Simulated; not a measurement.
Method: DFT PBE, scalar-relativistic, plane waves, PAW.

Settings: cutoff 420 eV, Γ-centred mesh 10×10×10 on the computed 6-atom cell, Gaussian smearing of 0.10 eV; no spin polarisation.

Structure with the computed forces (eV/Å) in the last three columns:

```xyz
6
Lattice="-3.1157 3.1157 2.5844 3.1157 -3.1157 2.5844 3.1157 3.1157 -2.5844" Properties=species:S:1:pos:R:3:forces:R:3 pbc="T T T" pressure_GPa=-4.41
Ta    2.1634    0.9524    2.6648   -1.0540    1.0540   -1.1480
Ta   -0.9524    2.1634    2.5039   -1.0540   -1.0540    1.1480
Ta    0.9524    2.1634    0.0804    1.0540   -1.0540   -1.1480
Ta    4.0681    0.9524   -0.0804    1.0540    1.0540    1.1480
Si    0.0000    0.0000    1.2922    0.0000    0.0000    0.0000
Si    0.0000    0.0000    3.8765    0.0000    0.0000    0.0000
```

Stress tensor (GPa, compression positive):

```
-3.89  0.00  0.00
 0.00 -3.89  0.00
 0.00  0.00 -5.44
```

Spin–orbit coupling is left out, which can shift energies with elements as heavy as these.

Cost: the PBE single point behind this (6 atoms in its input) needed 29 s (wall time) on one thread (processor not recorded). The program was a development build.
